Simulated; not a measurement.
# In2CoS4 (Fd-3m): electronic structure

Aim: bands, density of states, charges and moments of In2CoS4 (Fd-3m) at its relaxed cell.

Method: DFT PBE+U (U_eff = 3.3 eV on Co 3d), scalar-relativistic, plane waves, PAW.

## Step 1: The structure to begin with

The structure is cubic, space group Fd-3m (No. 227). Conventional cell: a = 10.713 Å, b = 10.713 Å, c = 10.713 Å, α = 90.00°, β = 90.00°, γ = 90.00°. In (site symmetry -3m) is surrounded by 6 S at 2.64 Å. Around Co (site symmetry -43m) lie 4 S at 2.39 Å. Around S (site symmetry 3m) lie 1 Co at 2.39 Å and 3 In at 2.64 Å.

Coordinates:

```
In Co S
1.0
     0.00000    5.35645    5.35645
     5.35645    0.00000    5.35645
     5.35645    5.35645    0.00000
In Co S
4 2 8
Direct
  0.12500 0.62500 0.62500
  0.62500 0.62500 0.62500
  0.62500 0.12500 0.62500
  0.62500 0.62500 0.12500
  0.00000 0.00000 0.00000
  0.25000 0.25000 0.25000
  0.87140 0.87140 0.87140
  0.86419 0.37860 0.37860
  0.37860 0.37860 0.86419
  0.37860 0.86419 0.37860
  0.87140 0.87140 0.38581
  0.87140 0.38581 0.87140
  0.37860 0.37860 0.37860
  0.38581 0.87140 0.87140
```

Starting moments: Co 2.74, -2.74 μB.

## Step 2: A single point with the electronic structure

input.yaml reads:

```yaml
crystal:
  lattice:
    - [0.0, 5.3564511605, 5.3564511605]
    - [5.3564511605, 0.0, 5.3564511605]
    - [5.3564511605, 5.3564511605, 0.0]
  atoms:
    - { symbol: In, position: [0.125, 0.625, 0.625] }
    - { symbol: In, position: [0.625, 0.625, 0.625] }
    - { symbol: In, position: [0.625, 0.125, 0.625] }
    - { symbol: In, position: [0.625, 0.625, 0.125] }
    - { symbol: Co, position: [0.0, 0.0, 0.0], spin: 2.74 }
    - { symbol: Co, position: [0.25, 0.25, 0.25], spin: -2.74 }
    - { symbol: S, position: [0.87139801, 0.87139801, 0.87139801] }
    - { symbol: S, position: [0.86419403, 0.37860199, 0.37860199] }
    - { symbol: S, position: [0.37860199, 0.37860199, 0.86419403] }
    - { symbol: S, position: [0.37860199, 0.86419403, 0.37860199] }
    - { symbol: S, position: [0.87139801, 0.87139801, 0.38580597] }
    - { symbol: S, position: [0.87139801, 0.38580597, 0.87139801] }
    - { symbol: S, position: [0.37860199, 0.37860199, 0.37860199] }
    - { symbol: S, position: [0.38580597, 0.87139801, 0.87139801] }
basis:
  ecutwfc: 420
  ecutrho_ratio: 4
kpoints:
  mp_grid: { grid: [4, 4, 4] }
  band_path:
    path:
      - [[0.0, 0.0, 0.0], [0.5, 0.0, 0.5], [0.625, 0.25, 0.625]]
      - [[0.375, 0.375, 0.75], [0.0, 0.0, 0.0], [0.5, 0.5, 0.5], [0.5, 0.25, 0.75], [0.5, 0.0, 0.5]]
    npoints: 10
hamiltonian:
  xc: pbe
  hubbard: { sites: [{ species: Co, l: d, u_eff: 3.3 }] }
scf:
  occupations: { method: gaussian, width: 0.05 }
  lower_state_search: "off"
  n_extra_bands: 46
output:
  forces: true
  stress: true
  eigenvalues: true
  populations: true
  hubbard: { sites: [{ species: Co, l: d }] }
  dos: { projected: true, de: 0.02, nscf_kmesh: { grid: [6, 6, 6] } }
  bader: false
magnetization:
  spin_polarized: true
checkpoint:
  read: start.run
  write: ck
  compress: false
  write_wavefunctions: false
  write_every: 100000
```

It reads its starting density from start.run, saved by an earlier run on this cell.

Launch:

```bash
dft run input.yaml --threads 8 --pin off --max-ram 22528MiB --backend cpu --events-out ev --progress --plain --runs-dir out
```

The log of the run:

```text
Warning: RAYON_NUM_THREADS=8 ignored (pool sized by the plan → 8); use --threads N
In: projections on atomic orbitals take those of the free atom [Kr] 4d10 5s2 5p1, of charge +0.00 (hamiltonian.pseudopotentials.projection_atoms); the dataset's partial waves leave at most 3.8e-6 of an orbital's norm unspanned inside its sphere
Co: projections on atomic orbitals take those of the free atom [Ne] 3s2 3p6 3d7 4s2, of charge +0.00 (hamiltonian.pseudopotentials.projection_atoms); the dataset's partial waves leave at most 1.4e-6 of an orbital's norm unspanned inside its sphere
S: projections on atomic orbitals take those of the free atom [Ne] 3s2 3p4, of charge +0.00 (hamiltonian.pseudopotentials.projection_atoms); the dataset's partial waves leave at most 1.6e-7 of an orbital's norm unspanned inside its sphere
scf.n_extra_bands = 46 over 67 filled bands (N_el = 134.0): the run solves 113 bands
Engine: dft, aarch64-unknown-linux-gnu
Pseudopotentials: kind: paw
Pseudopotential: In, paw, valence charge 13, recommended cutoff 420 eV (normal), In.paw
Pseudopotential: Co, paw, valence charge 17, recommended cutoff 420 eV (normal), Co.paw
Pseudopotential: S, paw, valence charge 6, recommended cutoff 420 eV (normal), S.paw
Functional definition: PBE
  parameter kappa = 0.804
  parameter beta = 0.06672455060314922
  exchange = pbe_x(kappa = kappa, mu = beta*pi^2/3)
  correlation = pbe_c(beta = beta)
Crystal: 14 atoms, lattice volume = 307.370 Å³
Basis set: ecut = 420 eV, 5985 PW (Γ), exchange–correlation on 108×108×108 points (8 copies of the dense FFT grid, shifted against one another)
Bands: 113, of which v1, the nominal top of the filled ones, is band 67 counted from 1 (66 counted from 0)
Symmetry: 24 space group operations
Space group: F-43m (ITA 216), of the structure as read, at distance tolerance 6.7e-5 Å
Magnetic group: BNS 227.130 (UNI 1632), of the structure as read, at distance tolerance 6.7e-5 Å
k-points: 8 of 64 (time reversal used)
Non-local potential: In, projectors of the file, l = 0: 2, l = 1: 2, l = 2: 2, l = 3: 2
Non-local potential: Co, projectors of the file, l = 0: 3, l = 1: 2, l = 2: 3, l = 3: 1
Non-local potential: S, projectors of the file, l = 0: 2, l = 1: 2, l = 2: 2
PAW form: soft (Blöchl's): semilocal exchange-correlation on the pseudo side does not see the compensation charge
PAW one-centre angular grid: In, 590 points (default); XC on 64 Gauss nodes
PAW one-centre angular grid: Co, 590 points (default); XC on 64 Gauss nodes
PAW one-centre angular grid: S, 110 points (default); XC on 64 Gauss nodes
Initial density: read from a saved state, or passed on in memory by an earlier SCF of this step, an earlier step, the calling program or the single point that the run made first
Starting moments: Σ|m| = 5.48 μB on 2 of 14 sites; this step starts from the density that it was given
Initial wavefunctions: pseudopotential atomic-orbital guess
Functional: x = pbe(κ = 0.804, μ = 0.2195149727645171), c = pbe(β = 0.06672455060314922)
iter 1 solved again at ethr=6.21e-8 eV; its pass at ethr=3.10e-3 eV (dr2=8.32e-5 eV) is discarded
SCF iter   1: F=—  HF=-39864.071062 eV  |F-HF|=—  |Δ(HF+E_count)|=         —  Δρ=2.99e-7 (↑2.97e-7 ↓2.99e-7)  dr2=4.50e-10  dr2_m=1.05e-11  M=0.000 μB ∫|m|=5.959 μB  β_m=0.30  ethr=6.21e-8  ⟨swp⟩=10.2  Hψ=15554  notcnv=0  defer=9
eigensolver tolerance schedule: the retry pair's looser diagonalisation over-reported the residual by 184887.22 of it (diagonalisation noise at an unbounded share of the residual, at the tolerance the schedule requests for it); recorded, not acted on — ethr = c·dr2/N_el stays at c = 1.0e-1
preconditioner: auto → Resta (q_TF=auto, 2.376 Å⁻¹)  ε∞=3.2  [insulator: Δε(μ)=1.363 eV  Ē_g=15.473 eV  σ=0.050 eV  W_gap=1.00  n_scr=64 (ndim 8)  ℏωp=23.0 eV  f_vac=0.029  D(μ)=0.00/eV (n_scr^D=0)  ε∞_Penn≈3.2]
spin=Collinear: Resta preconditioning applied to the charge; magnetization (m = ρ↑ − ρ↓) channel mixes plain (no charge-response kernel on spin).
SCF iter   2: F=-39864.071074 eV  HF=-39864.071074 eV  |F-HF|=5.82e-11  |Δ(HF+E_count)|=   1.21e-5  Δρ=1.16e-7 (↑1.15e-7 ↓1.16e-7)  dr2=1.02e-10  dr2_m=8.29e-13  M=0.000 μB ∫|m|=5.959 μB  ethr=1.00e-12  ⟨swp⟩=11.5  Hψ=8343  notcnv=0
SCF 1 converged in 2 iterations: F = -39864.071074 eV  dr2 = 1.02e-10
NSCF: frozen V_eff on 62 k-points
NSCF: frozen V_eff on 16 k-points
SCF converged after 2 iterations
Magnetization: 0.0000 μB (67.0000 up, 67.0000 down)
Absolute magnetization: 5.9600 μB (∫|ρ↑−ρ↓|, with the PAW one-centre terms)
Spin contamination: 3.0187 ħ² per cell (⟨S²⟩ above its minimum at these occupations)
Per-site moments (μB) at R_I (Å): [(3.085333447506223e-9, 1.0890832637311971), (3.0853333964508856e-9, 1.0890832637311971), (3.0853335415941356e-9, 1.0890832637311971), (3.0853331890631113e-9, 1.0890832637311971), (2.4908784593790707, 0.98432703707684), (-2.490878520572496, 0.9843270370768397), (0.043309573962230924, 0.98432703707684), (-0.0433095765729012, 0.9843270370768402), (-0.04330957657290135, 0.9843270370768402), (-0.04330957657290137, 0.9843270370768402), (0.0433095739622304, 0.98432703707684), (0.04330957396223058, 0.98432703707684), (-0.04330957657290072, 0.9843270370768397), (0.04330957396223077, 0.98432703707684)]
Free energy (F): -39864.071074 eV
Harris-Foulkes:  -39864.071074 eV  (|F-HF|=5.82e-11)
Internal energy: -39864.071074 eV  (E = F + TS)
E sigma→0 (E₀):  -39864.071074 eV
Fermi energy:    7.305327 eV
--- Per-component energies (eV) ---
  E_band       = -1097.488911
  E_kinetic    = 2713.943806
  E_local      = -14737.713594  (includes V_loc(G=0)·N_el)
  E_nonlocal   = 2628.768517
  E_hartree    = 6032.869334
  E_xc         = -1943.173600
  E_vxc        = -1490.611560  (∫ρ·V_xc dr)
  E_hubbard    = 1.424264  (on-site DFT+U / exact-exchange correction)
  E_vhub       = -21.473381  (the Hubbard potential's part of the band-sum identity)
  E_paw        = -24471.305918  (= ΣΔE_a)
  E_vpaw       = -2256.142550  (= ΣTr[D̂ρ^β])
  E_aug_tail   = 0.000282  (compensation charges beyond the density's cutoff)
  E_ewald      = -10088.884165
  E_smearing   = -0.000000  (= −TS)
  E_closure    = -0.000000  (closes the sum)
  Σ components = -39864.071074   (vs F -39864.071074, Δ=0.00e0)
--- Forces (eV/Å), atoms counted from 1 ---
  atom   1  In     0.00000000    -0.00000000    -0.00000000
  atom   2  In     0.00000000     0.00000000     0.00000000
  atom   3  In    -0.00000000     0.00000000    -0.00000000
  atom   4  In    -0.00000000    -0.00000000     0.00000000
  atom   5  Co    -0.00000000     0.00000000     0.00000000
  atom   6  Co     0.00000000    -0.00000000    -0.00000000
  atom   7  S      0.00255803     0.00255803     0.00255803
  atom   8  S     -0.00255792     0.00255792     0.00255792
  atom   9  S      0.00255792     0.00255792    -0.00255792
  atom  10  S      0.00255792    -0.00255792     0.00255792
  atom  11  S     -0.00255803    -0.00255803     0.00255803
  atom  12  S     -0.00255803     0.00255803    -0.00255803
  atom  13  S     -0.00255792    -0.00255792    -0.00255792
  atom  14  S      0.00255803    -0.00255803    -0.00255803
  max |Σ_I F_I| component: 1.65e-17 eV/Å
--- Stress (GPa, compression-positive) ---
       -0.007017      -0.000000      -0.000000
       -0.000000      -0.007017       0.000000
       -0.000000       0.000000      -0.007017
  P = ⅓ Tr σ = -0.0070 GPa (-0.070 kbar)
--- Band table (eV; the first three rows and the last of 16) ---
  k-point 0 ↑: bands = ["-90.1386", "-87.1301", "-53.4012", "-53.4012", "-53.4012", "-50.4537", "-50.4537", "-50.4537", "-7.5124", "-7.5124", "-7.5124", "-7.1187", "-7.0974", "-7.0974", "-7.0251", "-7.0251", "-7.0251", "-6.9744", "-6.9744", "-6.9744", "-6.9455", "-6.9455", "-6.9295", "-6.9295", "-6.9295", "-6.8723", "-6.8723", "-6.8723", "-6.3163", "-5.1818", "-5.0356", "-5.0356", "-5.0356", "-4.1149", "-4.1149", "-4.1149", "0.9360", "1.1505", "1.1505", "1.1505", "1.5834", "1.5834", "1.5834", "1.7017", "2.1729", "2.1729", "3.0528", "3.0528", "4.2389", "4.2389", "4.2389", "4.2783", "4.2783", "4.8296", "4.8296", "4.8296", "5.4903", "5.4903", "5.4903", "6.2612", "6.2612", "6.2612", "6.4359", "6.4359", "6.4359", "6.6104", "6.6104", "7.9987", "7.9987", "7.9987", "8.2637", "9.1479", "9.1479", "9.1479", "9.8170", "11.0107", "11.0107", "11.0107", "11.3301", "12.5551", "12.5551", "12.5551", "12.8122", "12.8122", "13.3819", "13.3819", "13.3819", "13.8713", "13.8713", "14.7132", "14.7132", "14.7132", "15.2374", "16.2407", "16.2407", "16.2407", "17.2071", "18.1536", "18.1536", "18.2279", "18.2279", "18.2279", "18.7540", "18.7540", "18.7995", "19.2110", "19.7400", "19.7400", "19.7400", "19.8768", "19.8768", "19.8768", "19.9940"]
  k-point 1 ↑: bands = ["-90.1386", "-87.1301", "-53.4012", "-53.4012", "-53.4012", "-50.4537", "-50.4537", "-50.4537", "-7.5120", "-7.4620", "-7.4620", "-7.1346", "-7.1346", "-7.0979", "-7.0570", "-7.0570", "-7.0253", "-6.9773", "-6.9684", "-6.9684", "-6.9486", "-6.9486", "-6.9442", "-6.9301", "-6.9301", "-6.8877", "-6.8877", "-6.8723", "-6.1938", "-5.3321", "-5.0776", "-4.8976", "-4.8976", "-4.2467", "-4.2467", "-4.1511", "0.9883", "1.1864", "1.1864", "1.2408", "1.6370", "1.6370", "1.8105", "2.1830", "2.3784", "2.3784", "3.0887", "3.0887", "3.8901", "4.0689", "4.0689", "4.2629", "4.2629", "4.6838", "4.6838", "4.8458", "4.9277", "5.3679", "5.4897", "5.4897", "5.9820", "5.9820", "6.1901", "6.1901", "6.2629", "6.5132", "6.5132", "7.9976", "8.4011", "8.4011", "8.9957", "9.2195", "9.2195", "9.4650", "10.4420", "11.1874", "11.6065", "11.6065", "11.6642", "12.4570", "12.6750", "12.6750", "12.9882", "12.9882", "13.3579", "13.3579", "13.7811", "14.0015", "14.0015", "14.4325", "15.1218", "15.2354", "15.2354", "15.8703", "16.1588", "16.1588", "16.3475", "17.1706", "17.1706", "17.3140", "17.3140", "17.5893", "17.8550", "17.8550", "18.5964", "18.6436", "18.7045", "18.7045", "18.8727", "19.0819", "19.0819", "19.7073", "19.7808"]
  k-point 2 ↑: bands = ["-90.1386", "-87.1301", "-53.4012", "-53.4012", "-53.4012", "-50.4537", "-50.4537", "-50.4536", "-7.5117", "-7.3695", "-7.3695", "-7.2431", "-7.2431", "-7.0707", "-7.0622", "-7.0622", "-7.0254", "-6.9870", "-6.9624", "-6.9624", "-6.9585", "-6.9407", "-6.9407", "-6.9334", "-6.9334", "-6.9071", "-6.9071", "-6.8724", "-5.9591", "-5.6452", "-5.0582", "-4.6394", "-4.6394", "-4.5001", "-4.5001", "-4.1935", "0.9857", "1.2117", "1.2117", "1.4129", "1.7244", "1.7244", "2.1430", "2.6344", "2.6344", "3.0541", "3.1029", "3.1029", "3.5040", "3.7830", "3.7830", "3.8066", "4.2050", "4.2050", "4.6991", "4.8252", "4.8252", "5.0539", "5.2808", "5.2808", "5.7440", "5.7440", "5.9619", "5.9619", "6.0656", "6.4871", "6.4871", "7.9866", "8.6627", "8.6627", "9.4273", "9.4740", "9.4740", "10.1112", "10.5550", "11.0286", "11.5877", "11.5877", "12.4436", "13.1677", "13.1677", "13.3790", "13.3790", "13.7006", "13.8359", "13.8359", "13.8600", "14.2900", "14.4303", "14.6502", "14.6502", "14.7832", "15.1224", "15.1224", "15.4382", "15.4666", "15.4666", "16.3428", "16.3428", "16.5187", "16.5187", "17.3767", "17.3928", "17.3928", "17.6578", "17.9743", "17.9743", "18.3431", "18.3676", "18.3676", "18.8149", "19.4027", "19.9947"]
  k-point 7 ↓: bands = ["-90.1386", "-87.1301", "-53.4012", "-53.4012", "-53.4012", "-50.4537", "-50.4537", "-50.4537", "-7.4125", "-7.4118", "-7.3123", "-7.3023", "-7.1996", "-7.1980", "-7.0421", "-7.0419", "-7.0273", "-7.0251", "-6.9654", "-6.9651", "-6.9468", "-6.9466", "-6.9416", "-6.9415", "-6.9179", "-6.9177", "-6.8996", "-6.8996", "-5.7143", "-5.6311", "-5.0905", "-5.0732", "-4.5562", "-4.4643", "-4.3477", "-4.2974", "0.9517", "1.2293", "1.3946", "1.4570", "1.8546", "1.9243", "2.5481", "2.5661", "2.5856", "3.1900", "3.2880", "3.3029", "3.6032", "3.6811", "3.7112", "3.7506", "3.9710", "4.1342", "4.2471", "4.5045", "4.9371", "4.9813", "5.0670", "5.2694", "5.3971", "5.5718", "5.7172", "5.7843", "6.0151", "6.1218", "6.3956", "8.2787", "8.3640", "8.4668", "9.9344", "9.9954", "10.1271", "10.2110", "12.0264", "12.0553", "12.1447", "12.2667", "12.7986", "12.8704", "13.1142", "13.1448", "13.1990", "13.3653", "13.6013", "13.6707", "14.0047", "14.0314", "14.1076", "14.1503", "14.5857", "14.6482", "14.7686", "14.8231", "14.9226", "15.0022", "15.5070", "15.6580", "16.3916", "16.4311", "16.4462", "16.5028", "16.9320", "16.9501", "16.9731", "17.0254", "18.7455", "18.7957", "18.8180", "18.8920", "19.2845", "19.2917", "19.7035"]
Occupation matrices written to <dir>
--- Löwdin populations: 14 sites ---
  site symbol       q [e]    m [muB]
     0     In     12.5247     0.0000
     1     In     12.5247     0.0000
     2     In     12.5247     0.0000
     3     In     12.5247     0.0000
     4     Co     15.9830     2.5716
     5     Co     15.9830    -2.5716
     6      S      6.4238     0.0839
     7      S      6.4238    -0.0839
     8      S      6.4238    -0.0839
     9      S      6.4238    -0.0839
    10      S      6.4238     0.0839
    11      S      6.4238     0.0839
    12      S      6.4238    -0.0839
    13      S      6.4238     0.0839
  spilling = 0.004067 (of n_electrons = 134.000000)
--- Occupation matrices: 2 shells (run DFT+U table (all-electron-ortho-atomic); ε = 1.04e-3) ---
  Co4 d_3D: site group Td (-43m)
  Co4 d_3D up     Tr n = 4.9651  λ = 0.992 0.992 0.992 0.994 0.994  [3× xz 0.33 (T2 1.00) T2(1.00) | 2× z2 0.50 (E 1.00) E(1.00)]
  Co4 d_3D dn     Tr n = 2.4052  λ = 0.144 0.144 0.144 0.986 0.986  [3× xz 0.33 (T2 1.00) T2(1.00) | 2× z2 0.50 (E 1.00) E(1.00)]
  Co5 d_3D: site group Td (-43m)
  Co5 d_3D up     Tr n = 2.4052  λ = 0.144 0.144 0.144 0.986 0.986  [3× xz 0.33 (T2 1.00) T2(1.00) | 2× z2 0.50 (E 1.00) E(1.00)]
  Co5 d_3D dn     Tr n = 4.9651  λ = 0.992 0.992 0.992 0.994 0.994  [3× xz 0.33 (T2 1.00) T2(1.00) | 2× z2 0.50 (E 1.00) E(1.00)]
  Tr n, λ and their labels are of the run-group-symmetrised matrices; stabiliser: 48 of 96 elements of G0×{1,Θ} (closed), max defect 4.6e-8 at τ = 2.2e-4
```

It took 74 s on 8 threads of Arm Neoverse V2, shared host; peak memory 4 GiB.

Read off: volume 21.955 Å³/atom, pressure -0.01 GPa, gap on the mesh 1.36 eV, moments in the atoms' spheres Co 2.49, -2.49 μB.

From the band file, the three levels under and over the Fermi level at the path's corners (eV, zero at the valence-band top):

```tsv
point	filled	empty
Γ ↑	-0.19 -0.01 -0.01	1.38 1.38 1.38
X ↑	-0.60 -0.13 -0.01	1.59 1.86 1.86
U ↑	-0.76 -0.36 -0.10	1.62 1.71 1.94
K ↑	-0.76 -0.36 -0.10	1.62 1.71 1.94
L ↑	-0.56 -0.14 -0.14	1.36 2.04 2.04
W ↑	-0.61 -0.50 -0.23	1.66 1.74 1.84
Γ ↓	-0.19 -0.01 -0.01	1.38 1.38 1.38
X ↓	-0.60 -0.13 -0.01	1.59 1.86 1.86
U ↓	-0.76 -0.36 -0.10	1.62 1.71 1.94
K ↓	-0.76 -0.36 -0.10	1.62 1.71 1.94
L ↓	-0.56 -0.14 -0.14	1.36 2.04 2.04
W ↓	-0.61 -0.50 -0.23	1.66 1.74 1.84
```

Highest filled and lowest empty level along the path:

```tsv
distance (1/Å)	highest filled (eV)	lowest empty (eV)
0.00	-0.01	1.38
0.12	-0.01	1.37
0.23	0.00	1.47
0.35	0.00	1.56
0.47	-0.01	1.58
0.59	-0.01	1.59
0.63	-0.02	1.59
0.67	-0.05	1.59
0.71	-0.08	1.60
0.75	-0.09	1.61
0.79	-0.10	1.62
0.86	-0.11	1.61
0.98	-0.13	1.52
1.10	-0.14	1.46
1.23	-0.10	1.39
1.35	-0.02	1.36
1.47	-0.02	1.36
1.57	-0.08	1.36
1.67	-0.11	1.37
1.77	-0.13	1.37
1.87	-0.13	1.36
1.97	-0.13	1.37
2.05	-0.13	1.42
2.13	-0.15	1.50
2.21	-0.18	1.59
2.30	-0.22	1.65
2.37	-0.22	1.65
2.43	-0.20	1.63
2.49	-0.16	1.61
2.54	-0.06	1.60
2.60	-0.01	1.59
```

The density of states, summed over windows 1 eV wide (valence-band top at zero):

```tsv
from	to	up	down	S 3p	Co 3d	In 5p	In 5s
-7	-6	0.00	0.00	0.00	0.00	0.00	0.00
-6	-5	4.17	4.17	3.16	2.87	0.11	1.75
-5	-4	5.08	5.08	3.03	5.24	0.38	0.90
-4	-3	3.48	3.48	3.94	1.49	0.93	0.13
-3	-2	6.47	6.47	7.52	3.28	1.33	0.25
-2	-1	5.87	5.87	9.29	1.03	0.87	0.13
-1	0	5.93	5.93	10.42	0.72	0.37	0.03
0	1	0.00	0.00	0.00	0.00	0.00	0.00
1	2	3.00	3.00	0.83	4.23	0.11	0.39
2	3	1.75	1.75	1.26	0.44	0.07	1.28
3	4	2.38	2.38	1.84	0.24	0.17	1.87
4	5	1.72	1.72	0.34	0.03	1.40	0.09
```

The projection uses the shells of the potentials' files: it has no valence p orbitals on Co, so such weight is missing from the shares.

The shells' filling, with natural orbitals sorted by occupation:

```tsv
shell	channel	electrons	over 0.8	0.2 to 0.8	under 0.2
Co 3d (atom 5)	up	4.97	5	0	0
Co 3d (atom 5)	down	2.41	2	0	3
Co 3d (atom 6)	up	2.41	2	0	3
Co 3d (atom 6)	down	4.97	5	0	0
```

Spin moments on the atoms, as numbers (put along z; the direction is arbitrary without spin–orbit coupling):

```tsv
atom	x (μB)	y (μB)	z (μB)
Co5	0.00	0.00	2.49
Co6	0.00	0.00	-2.49
```

## Step 3: Results

| quantity | value |
| --- | --- |
| pressure | -0.01 GPa |
| gap | 1.35 eV on the path, indirect |
| spin moments in spheres | Co 2.49, -2.49 μB |

What this shows: Only this one magnetic order is considered here. The gap on the path is indirect, 1.35 eV, with the valence top between Γ and X and the conduction bottom between Γ and L; the top 0.3 eV of the valence band is led by S 3p (93 % of the projected weight), the lowest 0.3 eV of the conduction band by Co 3d (76 % of the projected weight). With a Hubbard U or exact exchange the result depends on the state in which the open shell ends, and a lower one can't be excluded.
